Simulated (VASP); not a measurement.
MgSi2, 3 atoms in the cell. It takes space group R-3m (No. 166, trigonal). The conventional cell has a = 3.755 Å, b = 3.755 Å, c = 14.246 Å, α = 90.00°, β = 90.00°, γ = 120.00°. Si (site symmetry 3m) has 3 Si at 2.40 Å as nearest neighbours. Mg (site symmetry -3m) is surrounded by 8 Si at 2.86 to 2.89 Å. The cell comes from a database or a generator and needn't be the stable form of this composition.

- Program: VASP 6.6.1
- Task: relaxation of cell and atoms
- Functional: PBE
- Potentials or basis: VASP PAW PBE potentials, release 64 (Si, Mg)
- Cutoff: 600 eV
- k mesh: 8 × 8 × 8
- Occupations: fermi-dirac, width 0.05 eV
- Spin: no spin polarisation
- Target pressure: 5 GPa
- Further INCAR settings: ALGO = Normal; EDIFF = 1e-06; IBRION = 2; EDIFFG = -0.005; NSW = 40; ISIF = 3
- Target pressure: 5 GPa

Potentials or basis: VASP PAW PBE potentials, release 64 (Si, Mg).

Command:

```console
$ cat potpaw_PBE.64/Si/POTCAR potpaw_PBE.64/Mg/POTCAR > POTCAR
$ mpirun -np 1 vasp_std > vasp.out
```

Hardware: 1 thread of AMD EPYC 9R45 (Zen 5), with other jobs on the host.

How long does it take, and how much memory?

Wall time 2.3 min on 1 thread of AMD EPYC 9R45 (Zen 5) (shared host), peak memory 0.27 GiB. Counts: scf iterations 43, k points 65, ion steps 7.
